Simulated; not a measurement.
CaMg2:

```
Ca Mg
1.0
     3.46829    0.00000    0.00000
    -1.73414    3.00363    0.00000
     0.00000    0.00000   16.79852
Ca Mg
2 4
Direct
  0.66667 0.33333 0.25000
  0.33333 0.66667 0.75000
  0.33333 0.66667 0.42094
  0.33333 0.66667 0.07906
  0.66667 0.33333 0.92094
  0.66667 0.33333 0.57906
```

The cell comes from a database or a generator and needn't be the stable form of this composition.

* Program: an electronic-structure code
* Task: single point
* Functional: PBE
* Potentials or basis: built-in PAW
* Cutoff: 420 eV (not typed: the program's choice for these potentials)
* k mesh: 9 × 9 × 2
* Occupations: fermi-dirac, width 0.05 eV
* Spin: no spin polarisation

On this cell: pressure 0.1 GPa; largest force 0.111 eV/Å; band gap on the k mesh none (metal or under the smearing width).

The same run follows on a disturbed copy (atoms moved at random, drawn with an rms of 0.05 Å):

```
CELL_PARAMETERS angstrom
3.46829 0.00000 0.00000
-1.73414 3.00363 0.00000
0.00000 0.00000 16.79852
ATOMIC_POSITIONS crystal
Ca 0.66689 0.32418 0.24832
Ca 0.33002 0.66378 0.75109
Mg 0.32251 0.65182 0.42118
Mg 0.33632 0.64882 0.08061
Mg 0.66345 0.32361 0.92036
Mg 0.67748 0.33418 0.57499
```

Question: What does the disturbed cell give?

Answer: The energy (extrapolated to zero smearing) moves by +1.2 meV/atom; pressure 0.2 GPa; largest force 0.211 eV/Å; band gap on the k mesh none (metal or under the smearing width).

Forces in eV/Å, atoms in the order of the input:
```
Ca   0.001 -0.014  0.109
Ca   0.014 -0.003 -0.128
Mg   0.024  0.019  0.004
Mg  -0.018  0.015 -0.210
Mg   0.005  0.001  0.173
Mg  -0.027 -0.018  0.051
```

Stress tensor (GPa, compression positive):
```
 1.01  0.04  0.01
 0.04  0.92  0.00
 0.01  0.00 -1.47
```

Time and hardware: of two timed runs behind this (PBE single point; inputs of 6 atoms), the shorter took 4.5 s of wall time and the longer 15 s, on 2 threads of Arm Neoverse V2. Launch command: `dft run input.yaml --threads 2 --pin off --max-ram 5120MiB --backend cpu --events-out ev --progress --plain --runs-dir out`. The hosts were shared with other jobs. The program was a development build.
